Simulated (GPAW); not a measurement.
# Au (Fm-3m) in GPAW: a series of runs, part 2 of 2

GPAW 26.7.0.

## 5. Equation of state, r2SCAN+D3(BJ)

run.py reads:

```python
import spglib
from ase import Atoms
from ase.calculators.mixing import SumCalculator
from ase.eos import EquationOfState
from ase.io import Trajectory, read
from ase.units import GPa
from dftd3.ase import DFTD3
from gpaw import GPAW, PW

atoms = read('Au.cif')
cell, positions, numbers = spglib.find_primitive(
    (atoms.cell[:], atoms.get_scaled_positions(), atoms.numbers), symprec=1e-4)
atoms = Atoms(numbers, cell=cell, scaled_positions=positions, pbc=True)

traj = Trajectory('eos.traj', 'w')
volumes, energies = [], []
for x in [0.94, 0.96, 0.98, 1.0, 1.02, 1.04, 1.06]:
    a = atoms.copy()
    a.set_cell(atoms.cell * x**(1 / 3), scale_atoms=True)
    calc = GPAW(mode=PW(600),
                xc='MGGA_X_R2SCAN+MGGA_C_R2SCAN',
                kpts={'size': (11, 11, 11), 'gamma': True},
                occupations={'name': 'fermi-dirac', 'width': 0.05},
                nbands=14,
                convergence={'density': 1e-05, 'energy': 1e-05},
                maxiter=150,
                txt=f'eos-{x:.2f}.txt')
    a.calc = SumCalculator([calc, DFTD3(method='r2scan', damping='d3bj')])
    energies.append(a.get_potential_energy())
    volumes.append(a.get_volume())
    p = -a.get_stress()[:3].mean() / GPa
    calc.write(f'eos-{x:.2f}.gpw')
    traj.write(a)
    print(f'{x:.2f} {volumes[-1]:10.4f} A^3 {energies[-1]:14.6f} eV {p:9.3f} GPa', flush=True)

v0, e0, B = EquationOfState(volumes, energies, eos='birchmurnaghan').fit()
print(f'V0 = {v0:.4f} A^3, E0 = {e0:.6f} eV, B0 = {B / GPa:.2f} GPa')
```

Au.cif reads:

```cif
data_Au
_cell_length_a 4.07000000
_cell_length_b 4.07000000
_cell_length_c 4.07000000
_cell_angle_alpha 90.00000000
_cell_angle_beta 90.00000000
_cell_angle_gamma 90.00000000
_space_group_name_H-M_alt 'Fm-3m'
_space_group_name_Hall '-F 4 2 3'
_space_group_IT_number 225
loop_
_space_group_symop_operation_xyz
'x,y,z'
'-x,-y,-z'
'-y,x,z'
'y,-x,-z'
'-x,-y,z'
'x,y,-z'
'y,-x,z'
'-y,x,-z'
'x,-y,-z'
'-x,y,z'
'-y,-x,-z'
'y,x,z'
'-x,y,-z'
'x,-y,z'
'y,x,-z'
'-y,-x,z'
'z,x,y'
'-z,-x,-y'
'z,-y,x'
'-z,y,-x'
'z,-x,-y'
'-z,x,y'
'z,y,-x'
'-z,-y,x'
'-z,x,-y'
'z,-x,y'
'-z,-y,-x'
'z,y,x'
'-z,-x,y'
'z,x,-y'
'-z,y,x'
'z,-y,-x'
'y,z,x'
'-y,-z,-x'
'x,z,-y'
'-x,-z,y'
'-y,z,-x'
'y,-z,x'
'-x,z,y'
'x,-z,-y'
'-y,-z,x'
'y,z,-x'
'-x,-z,-y'
'x,z,y'
'y,-z,-x'
'-y,z,x'
'x,-z,y'
'-x,z,-y'
'x,y+1/2,z+1/2'
'-x,-y+1/2,-z+1/2'
'-y,x+1/2,z+1/2'
[... 62 lines left out ...]
'-z+1/2,-x,-y+1/2'
'z+1/2,-y,x+1/2'
'-z+1/2,y,-x+1/2'
'z+1/2,-x,-y+1/2'
'-z+1/2,x,y+1/2'
'z+1/2,y,-x+1/2'
'-z+1/2,-y,x+1/2'
'-z+1/2,x,-y+1/2'
'z+1/2,-x,y+1/2'
'-z+1/2,-y,-x+1/2'
'z+1/2,y,x+1/2'
'-z+1/2,-x,y+1/2'
'z+1/2,x,-y+1/2'
'-z+1/2,y,x+1/2'
'z+1/2,-y,-x+1/2'
'y+1/2,z,x+1/2'
'-y+1/2,-z,-x+1/2'
'x+1/2,z,-y+1/2'
'-x+1/2,-z,y+1/2'
'-y+1/2,z,-x+1/2'
'y+1/2,-z,x+1/2'
'-x+1/2,z,y+1/2'
'x+1/2,-z,-y+1/2'
'-y+1/2,-z,x+1/2'
'y+1/2,z,-x+1/2'
'-x+1/2,-z,-y+1/2'
'x+1/2,z,y+1/2'
'y+1/2,-z,-x+1/2'
'-y+1/2,z,x+1/2'
'x+1/2,-z,y+1/2'
'-x+1/2,z,-y+1/2'
'x+1/2,y+1/2,z'
'-x+1/2,-y+1/2,-z'
'-y+1/2,x+1/2,z'
'y+1/2,-x+1/2,-z'
'-x+1/2,-y+1/2,z'
'x+1/2,y+1/2,-z'
'y+1/2,-x+1/2,z'
'-y+1/2,x+1/2,-z'
'x+1/2,-y+1/2,-z'
'-x+1/2,y+1/2,z'
'-y+1/2,-x+1/2,-z'
'y+1/2,x+1/2,z'
'-x+1/2,y+1/2,-z'
'x+1/2,-y+1/2,z'
'y+1/2,x+1/2,-z'
'-y+1/2,-x+1/2,z'
'z+1/2,x+1/2,y'
'-z+1/2,-x+1/2,-y'
'z+1/2,-y+1/2,x'
'-z+1/2,y+1/2,-x'
'z+1/2,-x+1/2,-y'
'-z+1/2,x+1/2,y'
'z+1/2,y+1/2,-x'
'-z+1/2,-y+1/2,x'
'-z+1/2,x+1/2,-y'
'z+1/2,-x+1/2,y'
'-z+1/2,-y+1/2,-x'
'z+1/2,y+1/2,x'
'-z+1/2,-x+1/2,y'
'z+1/2,x+1/2,-y'
'-z+1/2,y+1/2,x'
'z+1/2,-y+1/2,-x'
'y+1/2,z+1/2,x'
'-y+1/2,-z+1/2,-x'
'x+1/2,z+1/2,-y'
'-x+1/2,-z+1/2,y'
'-y+1/2,z+1/2,-x'
'y+1/2,-z+1/2,x'
'-x+1/2,z+1/2,y'
'x+1/2,-z+1/2,-y'
'-y+1/2,-z+1/2,x'
'y+1/2,z+1/2,-x'
'-x+1/2,-z+1/2,-y'
'x+1/2,z+1/2,y'
'y+1/2,-z+1/2,-x'
'-y+1/2,z+1/2,x'
'x+1/2,-z+1/2,y'
'-x+1/2,z+1/2,-y'
loop_
_atom_site_label
_atom_site_type_symbol
_atom_site_symmetry_multiplicity
_atom_site_Wyckoff_symbol
_atom_site_fract_x
_atom_site_fract_y
_atom_site_fract_z
_atom_site_occupancy
Au1 Au 4 a 0.0000000000 0.0000000000 0.0000000000 1
```

Potentials or basis: GPAW PAW data sets (gpaw-data 1.2.1), pw.

Started as:

```bash
$ OMP_NUM_THREADS=1 python run.py
```

It converged, with:

```
Equilibrium volume : 17.50 Å³/atom (rough: see the caveat)
Bulk modulus       : 165 GPa (rough)
```

Energy against volume, from the lowest point:
```tsv
volume (Å³/atom)	energy (meV/atom)
15.843	103.34
16.181	62.39
16.518	33.04
16.855	13.64
17.192	3.00
17.529	0.00
17.866	3.67
```

Caveat: with these Cu and Au data sets, volumes or pressures lay over 1.5 % or 2 GPa off other programs in two to four cells of ten; the PAW data sets were made with another functional, which shifts forces and pressure a little.

## 6. Equation of state, PBE+U

run.py reads:

```python
from ase.eos import EquationOfState
from ase.io import Trajectory, read
from ase.units import GPa
from gpaw import GPAW, PW

atoms = read('POSCAR')

traj = Trajectory('eos.traj', 'w')
volumes, energies = [], []
for x in [0.94, 0.96, 0.98, 1.0, 1.02, 1.04, 1.06]:
    a = atoms.copy()
    a.set_cell(atoms.cell * x**(1 / 3), scale_atoms=True)
    calc = GPAW(mode=PW(600),
                xc='PBE',
                kpts={'size': (11, 11, 11), 'gamma': True},
                occupations={'name': 'fermi-dirac', 'width': 0.05},
                setups={'Au': ':d,3.5'},
                nbands=14,
                convergence={'density': 1e-05, 'energy': 1e-05},
                maxiter=150,
                txt=f'eos-{x:.2f}.txt')
    a.calc = calc
    energies.append(a.get_potential_energy(force_consistent=True))
    volumes.append(a.get_volume())
    p = -a.get_stress()[:3].mean() / GPa
    calc.write(f'eos-{x:.2f}.gpw')
    traj.write(a)
    print(f'{x:.2f} {volumes[-1]:10.4f} A^3 {energies[-1]:14.6f} eV {p:9.3f} GPa', flush=True)

v0, e0, B = EquationOfState(volumes, energies, eos='birchmurnaghan').fit()
print(f'V0 = {v0:.4f} A^3, E0 = {e0:.6f} eV, B0 = {B / GPa:.2f} GPa')
```

POSCAR reads:

```
Au
1.0
    0.0000000000      2.0350000000      2.0350000000
    2.0350000000      0.0000000000      2.0350000000
    2.0350000000      2.0350000000      0.0000000000
Au
1
Direct
    0.0000000000      0.0000000000      0.0000000000
```

Potentials or basis: GPAW PAW data sets (gpaw-data 1.2.1), pw.

Started as:

```bash
$ OMP_NUM_THREADS=1 python run.py
```

Hardware: 1 thread of Arm Neoverse V1, shared host.

The run converged. Its results:

```
Equilibrium volume : 18.29 Å³/atom (rough: see the caveat)
Bulk modulus       : 115 GPa (rough)
```

Energy against volume, from the lowest point:
```
volume (Å³/atom)  energy (meV/atom)
          15.843             163.65
          16.181             114.45
          16.518              75.61
          16.855              45.80
          17.192              23.89
          17.529               8.92
          17.866               0.00
```

Caveat: with these Cu and Au data sets, volumes or pressures lay over 1.5 % or 2 GPa off other programs in two to four cells of ten; the minimum lies near or beyond the end of the volumes run; the U is typed as a test and isn't derived for this compound.

## 7. How close it comes

Step 4. Against the measured bulk modulus of Au, 167 GPa (quoted in “Exploring toroidal anvil profiles for larger sample volumes above 4 Mbar”, 2024, pmc:11102561), the calculated 178 GPa is off by +6.5 %. The fit is for a static lattice scaled at fixed shape and fixed fractional positions.
